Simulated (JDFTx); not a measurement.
# InTe (Fm-3m) in JDFTx: a series of runs

Runs on InTe. Level: LDA. Tasks: equation of state.

All numbers are computed with JDFTx 1.7.0 (patched build); they aren't measurements. Logs are shortened: lines on timing, memory, paths and dates and some standing lists are left out, and cuts for length are marked. The log counts tension as positive stress, the text compression.

### Step 1. The structure

It takes space group Fm-3m (No. 225, cubic). The conventional cell has a = 6.160 Å, b = 6.160 Å, c = 6.160 Å, α = 90.00°, β = 90.00°, γ = 90.00°. Te (site symmetry m-3m) has 6 In at 3.08 Å as nearest neighbours. In (site symmetry m-3m) is surrounded by 6 Te at 3.08 Å.

### Step 2. Equation of state, LDA, 27.47 Å³/atom (volume scaled by 0.94)

InTe.in

```
lattice \
    0.0000000000     3.0171252148     3.0171252148 \
    3.0171252148     0.0000000000     3.0171252148 \
    3.0171252148     3.0171252148     0.0000000000
latt-scale 1.889726124626 1.889726124626 1.889726124626
coords-type Lattice
ion Te     0.5000000000     0.5000000000     0.5000000000 1
ion In     0.0000000000     0.0000000000     0.0000000000 1

ion-species pseudo/Te.upf
ion-species pseudo/In.upf
elec-cutoff 40 320
elec-ex-corr lda-PW
kpoint-folding 8 8 8
elec-smearing Fermi 0.0018374661
elec-n-bands 21
electronic-SCF nIterations 100 energyDiffThreshold 1e-09
electronic-minimize nIterations 30 energyDiffThreshold 1e-7
forces-output-coords Cartesian

dump-name run.$VAR
dump End Ecomponents EigStats BandEigs Kpoints Forces Stress
```

Potentials or basis: PseudoDojo-SR-LDA-0.4.1-standard.

Command:

```
$ jdftx -c 1 -i InTe.in -o InTe.out
```

Output:

```text
*************** JDFTx 1.7.0 (patched build) ***************

Input parsed successfully to the following command list (including defaults):
[... the input with its defaults ...]

---------- Setting up symmetries ----------

Found 48 point-group symmetries of the bravais lattice
Found 48 space-group symmetries with basis
Applied RMS atom displacement 0 bohrs to make symmetries exact.

---------- Initializing the Grid ----------
R =
[            0      5.70154      5.70154  ]
[      5.70154            0      5.70154  ]
[      5.70154      5.70154            0  ]
unit cell volume = 370.686
G =
[  -0.551008   0.551008   0.551008  ]
[   0.551008  -0.551008   0.551008  ]
[   0.551008   0.551008  -0.551008  ]
Minimum fftbox size, Smin = [  68  68  68  ]
Chosen fftbox size, S = [  70  70  70  ]

---------- Initializing tighter grid for wavefunction operations ----------
R =
[            0      5.70154      5.70154  ]
[      5.70154            0      5.70154  ]
[      5.70154      5.70154            0  ]
unit cell volume = 370.686
G =
[  -0.551008   0.551008   0.551008  ]
[   0.551008  -0.551008   0.551008  ]
[   0.551008   0.551008  -0.551008  ]
Minimum fftbox size, Smin = [  48  48  48  ]
Chosen fftbox size, S = [  48  48  48  ]

---------- Exchange Correlation functional ----------
Initalized Slater LDA exchange.
Initalized Perdew-Wang LDA correlation.

---------- Setting up pseudopotentials ----------
Width of ionic core gaussian charges (only for fluid interactions / plotting) set to 0

Reading pseudopotential file 'pseudo/Te.upf':
  'Te' pseudopotential, 'SLA  PW   NOGX NOGC' functional
  Generated using ONCVPSP code by D. R. Hamann
  16 valence electrons, 3 orbitals, 6 projectors, 1001 radial grid points, with lMax = 2
    4D    l: 2   occupation: 10.0   eigenvalue: -1.532468
    5S    l: 0   occupation:  2.0   eigenvalue: -0.564382
    5P    l: 1   occupation:  4.0   eigenvalue: -0.224579
  Core radius for overlap checks: 2.04 bohrs.

Reading pseudopotential file 'pseudo/In.upf':
  'In' pseudopotential, 'SLA  PW   NOGX NOGC' functional
  Generated using ONCVPSP code by D. R. Hamann
  13 valence electrons, 3 orbitals, 6 projectors, 1001 radial grid points, with lMax = 2
    4D    l: 2   occupation: 10.0   eigenvalue: -0.687856
    5S    l: 0   occupation:  2.0   eigenvalue: -0.311709
    5P    l: 1   occupation:  1.0   eigenvalue: -0.099150
  Core radius for overlap checks: 2.17 bohrs.

Initialized 2 species with 2 total atoms.

Folded 1 k-points by 8x8x8 to 512 k-points.

---------- Setting up k-points, bands, fillings ----------
Reduced to 29 k-points under symmetry.
Computing the number of bands and number of electrons
Calculating initial fillings.
nElectrons:  29.000000   nBands: 21   nStates: 29

----- Setting up reduced wavefunction bases (one per k-point) -----
average nbasis = 4478.916 , ideal nbasis = 4479.098

---------- Setting up ewald sum ----------
Optimum gaussian width for ewald sums = 2.589541 bohr.
Real space sum over 1331 unit cells with max indices [  5  5  5  ]
Reciprocal space sum over 2197 terms with max indices [  6  6  6  ]

---------- Allocating electronic variables ----------
Initializing wave functions:  linear combination of atomic orbitals
Note: number of bands (21) exceeds available atomic orbitals (18)
Te pseudo-atom occupations:   s ( 2 )  p ( 4 )  d ( 10 )
In pseudo-atom occupations:   s ( 2 )  p ( 1 )  d ( 10 )
	FillingsUpdate:  mu: +0.419525090  nElectrons: 29.000000
LCAOMinimize: Iter:   0  F: -150.1827163624109858  |grad|_K:  8.503e-04  alpha:  1.000e+00
	FillingsUpdate:  mu: +0.418061362  nElectrons: 29.000000
LCAOMinimize: Iter:   1  F: -150.1851731388556175  |grad|_K:  2.040e-05  alpha:  5.126e-01  linmin: -1.939e-01  cgtest:  8.331e-01
LCAOMinimize: Encountered beta<0, resetting CG.
[... 4 lines of inner loops ...]
	FillingsUpdate:  mu: +0.418069648  nElectrons: 29.000000
LCAOMinimize: Iter:   4  F: -150.1851748380164793  |grad|_K:  7.227e-09  alpha:  9.371e-01  linmin: -7.805e-03  cgtest:  1.016e-01
LCAOMinimize: Encountered beta<0, resetting CG.
LCAOMinimize: Converged (|Delta F|<1.000000e-06 for 2 iters).

-------- Electronic minimization -----------
Will mix electronic density at each iteration.
	FillingsUpdate:  mu: +0.418069648  nElectrons: 29.000000
	FillingsUpdate:  mu: +0.403961135  nElectrons: 29.000000
SCF: Cycle:  0   F: -150.221157417239880   dF: -3.598e-02   |Residual|: 2.751e-02   |deigs|: 1.359e-01
	FillingsUpdate:  mu: +0.402985168  nElectrons: 29.000000
SCF: Cycle:  1   F: -150.221862669878618   dF: -7.053e-04   |Residual|: 1.400e-02   |deigs|: 6.480e-03
	FillingsUpdate:  mu: +0.402432770  nElectrons: 29.000000
SCF: Cycle:  2   F: -150.221957125118962   dF: -9.446e-05   |Residual|: 4.067e-03   |deigs|: 3.436e-03
	FillingsUpdate:  mu: +0.402643979  nElectrons: 29.000000
SCF: Cycle:  3   F: -150.221963931389070   dF: -6.806e-06   |Residual|: 1.172e-03   |deigs|: 9.004e-04
	FillingsUpdate:  mu: +0.402636305  nElectrons: 29.000000
SCF: Cycle:  4   F: -150.221965237058612   dF: -1.306e-06   |Residual|: 3.825e-04   |deigs|: 1.778e-04
	FillingsUpdate:  mu: +0.402644642  nElectrons: 29.000000
SCF: Cycle:  5   F: -150.221965882775180   dF: -6.457e-07   |Residual|: 1.162e-04   |deigs|: 8.288e-05
	FillingsUpdate:  mu: +0.402659334  nElectrons: 29.000000
SCF: Cycle:  6   F: -150.221966070407433   dF: -1.876e-07   |Residual|: 5.155e-05   |deigs|: 5.150e-05
	FillingsUpdate:  mu: +0.402660503  nElectrons: 29.000000
SCF: Cycle:  7   F: -150.221966166804549   dF: -9.640e-08   |Residual|: 1.208e-05   |deigs|: 2.806e-05
	FillingsUpdate:  mu: +0.402660991  nElectrons: 29.000000
SCF: Cycle:  8   F: -150.221966197522306   dF: -3.072e-08   |Residual|: 9.261e-06   |deigs|: 2.469e-05
	FillingsUpdate:  mu: +0.402660792  nElectrons: 29.000000
SCF: Cycle:  9   F: -150.221966212750800   dF: -1.523e-08   |Residual|: 2.345e-06   |deigs|: 2.007e-05
	FillingsUpdate:  mu: +0.402660730  nElectrons: 29.000000
SCF: Cycle: 10   F: -150.221966218276236   dF: -5.525e-09   |Residual|: 1.878e-06   |deigs|: 1.348e-05
	FillingsUpdate:  mu: +0.402660748  nElectrons: 29.000000
SCF: Cycle: 11   F: -150.221966220766291   dF: -2.490e-09   |Residual|: 8.378e-07   |deigs|: 1.034e-05
	FillingsUpdate:  mu: +0.402660742  nElectrons: 29.000000
SCF: Cycle: 12   F: -150.221966221834407   dF: -1.068e-09   |Residual|: 1.179e-06   |deigs|: 8.970e-06
	FillingsUpdate:  mu: +0.402660749  nElectrons: 29.000000
SCF: Cycle: 13   F: -150.221966222265280   dF: -4.309e-10   |Residual|: 1.163e-06   |deigs|: 8.359e-06
	FillingsUpdate:  mu: +0.402660743  nElectrons: 29.000000
SCF: Cycle: 14   F: -150.221966222451414   dF: -1.861e-10   |Residual|: 2.019e-06   |deigs|: 1.157e-05
SCF: Converged (|Delta E|<1.000000e-09 for 2 iters).

Setting wave functions to eigenvectors of Hamiltonian

# Stress tensor in Cartesian coordinates [Eh/a0^3]:
[ -6.70032e-05            0            0  ]
[            0 -6.70032e-05            0  ]
[            0            0 -6.70032e-05  ]

# Ionic positions in lattice coordinates:
ion Te   0.500000000000000   0.500000000000000   0.500000000000000 1
ion In   0.000000000000000   0.000000000000000   0.000000000000000 1

# Forces in Cartesian coordinates:
force Te   0.000000000000000  -0.000000000000000   0.000000000000000 1
force In  -0.000000000000000   0.000000000000000  -0.000000000000000 1

# Energy components:
   Eewald =     -105.3178228381897128
       EH =       38.9159846446295248
     Eloc =     -115.3832402028246520
      Enl =      -43.6238710272042169
      Exc =      -44.0287917439288776
 Exc_core =       20.6799087824205152
       KE =       98.5362342407786684
-------------------------------------
     Etot =     -150.2215981443187900
       TS =        0.0003680781326208
-------------------------------------
        F =     -150.2219662224514138

IonicMinimize: Iter:   0  F: -150.221966222451414  |grad|_K:       -nan
IonicMinimize: None of the convergence criteria satisfied after 0 iterations.

#--- Lowdin population analysis ---
# oxidation-state Te +0.195
# oxidation-state In -0.152

Dumping 'run.eigStats' ...
	eMin: -0.963703 at state 20 ( [ +0.000000 +0.500000 +0.500000 ] spin 0 )
	HOMO: +0.398512 at state 21 ( [ +0.125000 +0.250000 +0.375000 ] spin 0 )
	mu  : +0.402661
	LUMO: +0.404128 at state 22 ( [ +0.125000 +0.250000 +0.500000 ] spin 0 )
	eMax: +0.855988 at state 28 ( [ +0.250000 +0.500000 -0.250000 ] spin 0 )
	HOMO-LUMO gap: +0.005616
	Optical gap  : +0.075423 at state 11 ( [ +0.000000 +0.125000 -0.125000 ] spin 0 )
Done!
[note: the HOMO, LUMO and gaps printed at the end count levels as full or empty at half filling, so they show a gap where a level is partly filled]
```

Wall time 49 s (1 thread of AMD EPYC 9R45 (Zen 5), shared host); peak memory 0.19 GiB.

Results:

| Quantity | Value |
| --- | --- |
| Free energy | -4087.7479 eV |
| Pressure | 2.0 GPa |
| Band gap on the k mesh | none (metal or under the smearing width) |
| Loewdin charges | Te +0.20; In -0.15 e |

### Step 3. Equation of state, LDA, 28.05 Å³/atom (volume scaled by 0.96)

Changes to InTe.in since step 2:

```diff
@@ -1,5 +1,5 @@
 lattice \
-    0.0000000000     3.0171252148     3.0171252148 \
-    3.0171252148     0.0000000000     3.0171252148 \
-    3.0171252148     3.0171252148     0.0000000000
+    0.0000000000     3.0383732756     3.0383732756 \
+    3.0383732756     0.0000000000     3.0383732756 \
+    3.0383732756     3.0383732756     0.0000000000
 latt-scale 1.889726124626 1.889726124626 1.889726124626
```

Potentials or basis: PseudoDojo-SR-LDA-0.4.1-standard.

Command:

```
$ jdftx -c 1 -i InTe.in -o InTe.out
```

It took 50 s on 1 thread of AMD EPYC 9R45 (Zen 5), shared host; peak memory 0.19 GiB.

It converged, with:

- Free energy: -4087.7578 eV
- Pressure: 0.7 GPa
- Band gap on the k mesh: none (metal or under the smearing width)
- Loewdin charges: Te +0.18; In -0.14 e

### Step 4. Equation of state, LDA, 28.63 Å³/atom (volume scaled by 0.98)

Changes to InTe.in since step 3:

```diff
@@ -1,5 +1,5 @@
 lattice \
-    0.0000000000     3.0383732756     3.0383732756 \
-    3.0383732756     0.0000000000     3.0383732756 \
-    3.0383732756     3.0383732756     0.0000000000
+    0.0000000000     3.0593282362     3.0593282362 \
+    3.0593282362     0.0000000000     3.0593282362 \
+    3.0593282362     3.0593282362     0.0000000000
 latt-scale 1.889726124626 1.889726124626 1.889726124626
```

Command:

```
$ jdftx -c 1 -i InTe.in -o InTe.out
```

It took 50 s on 1 thread of AMD EPYC 9R45 (Zen 5), shared host; peak memory 0.19 GiB.

Results (log left out):

| Quantity | Value |
| --- | --- |
| Free energy | -4087.7591 eV |
| Pressure | -0.4 GPa |
| Band gap on the k mesh | none (metal or under the smearing width) |
| Loewdin charges | Te +0.17; In -0.13 e |

### Step 5. Equation of state, LDA, 29.22 Å³/atom

Changes to InTe.in since step 4:

```diff
@@ -1,5 +1,5 @@
 lattice \
-    0.0000000000     3.0593282362     3.0593282362 \
-    3.0593282362     0.0000000000     3.0593282362 \
-    3.0593282362     3.0593282362     0.0000000000
+    0.0000000000     3.0800000000     3.0800000000 \
+    3.0800000000     0.0000000000     3.0800000000 \
+    3.0800000000     3.0800000000     0.0000000000
 latt-scale 1.889726124626 1.889726124626 1.889726124626
```

Command:

```
$ jdftx -c 1 -i InTe.in -o InTe.out
```

Run time: 48 s. Hardware: 1 thread of AMD EPYC 9R45 (Zen 5), shared host; peak memory 0.19 GiB.

The run converged. Its results:

- Free energy: -4087.7529 eV
- Pressure: -1.3 GPa
- Band gap on the k mesh: none (metal or under the smearing width)
- Loewdin charges: Te +0.16; In -0.12 e

### Step 6. Equation of state, LDA, 29.80 Å³/atom (volume scaled by 1.02)

Changes to InTe.in since step 5:

```diff
@@ -1,5 +1,5 @@
 lattice \
-    0.0000000000     3.0800000000     3.0800000000 \
-    3.0800000000     0.0000000000     3.0800000000 \
-    3.0800000000     3.0800000000     0.0000000000
+    0.0000000000     3.1003979454     3.1003979454 \
+    3.1003979454     0.0000000000     3.1003979454 \
+    3.1003979454     3.1003979454     0.0000000000
 latt-scale 1.889726124626 1.889726124626 1.889726124626
```

Potentials or basis: PseudoDojo-SR-LDA-0.4.1-standard.

Command:

```
$ jdftx -c 1 -i InTe.in -o InTe.out
```

Run time: 50 s. Hardware: 1 thread of AMD EPYC 9R45 (Zen 5), shared host; peak memory 0.2 GiB.

Results (log left out):

```
Free energy            : -4087.7401 eV
Pressure               : -2.2 GPa
Band gap on the k mesh : none (metal or under the smearing width)
Loewdin charges        : Te +0.15; In -0.12 e
```

### Step 7. Equation of state, LDA, 30.39 Å³/atom (volume scaled by 1.04)

Changes to InTe.in since step 6:

```diff
@@ -1,5 +1,5 @@
 lattice \
-    0.0000000000     3.1003979454     3.1003979454 \
-    3.1003979454     0.0000000000     3.1003979454 \
-    3.1003979454     3.1003979454     0.0000000000
+    0.0000000000     3.1205309638     3.1205309638 \
+    3.1205309638     0.0000000000     3.1205309638 \
+    3.1205309638     3.1205309638     0.0000000000
 latt-scale 1.889726124626 1.889726124626 1.889726124626
```

Command:

```
$ jdftx -c 1 -i InTe.in -o InTe.out
```

Run time: 48 s. Hardware: 1 thread of AMD EPYC 9R45 (Zen 5), shared host; peak memory 0.2 GiB.

It converged, with:

```yaml
Free_energy: -4087.7213 eV
Pressure: -3.0 GPa
Band_gap_on_the_k_mesh: none (metal or under the smearing width)
Loewdin_charges: Te +0.14; In -0.11 e
```

### Step 8. Equation of state, LDA, 30.97 Å³/atom (volume scaled by 1.06)

Changes to InTe.in since step 7:

```diff
@@ -1,5 +1,5 @@
 lattice \
-    0.0000000000     3.1205309638     3.1205309638 \
-    3.1205309638     0.0000000000     3.1205309638 \
-    3.1205309638     3.1205309638     0.0000000000
+    0.0000000000     3.1404074931     3.1404074931 \
+    3.1404074931     0.0000000000     3.1404074931 \
+    3.1404074931     3.1404074931     0.0000000000
 latt-scale 1.889726124626 1.889726124626 1.889726124626
```

Command:

```
$ jdftx -c 1 -i InTe.in -o InTe.out
```

Run time: 49 s. Hardware: 1 thread of AMD EPYC 9R45 (Zen 5), shared host; peak memory 0.21 GiB.

Results (log left out):

```yaml
Free_energy: -4087.6973 eV
Pressure: -3.6 GPa
Band_gap_on_the_k_mesh: none (metal or under the smearing width)
Loewdin_charges: Te +0.14; In -0.10 e
```

### Step 9. Equation of state, LDA

Potentials or basis: PseudoDojo-SR-LDA-0.4.1-standard.

No new run: the results of the series are fitted here.

Results:

```
Equilibrium volume                      : 28.44 Å³/atom
Bulk modulus                            : 52 GPa
Pressure derivative of the bulk modulus : 5.0
```

Energy against volume, from the lowest point:
```tsv
volume (Å³/atom)	energy (meV/atom)
27.465	5.59
28.049	0.66
28.634	0.00
29.218	3.10
29.802	9.53
30.387	18.91
30.971	30.91
```

Spin-orbit coupling is left out, which matters for the levels of Te. LDA usually gives volumes a few per cent too small.
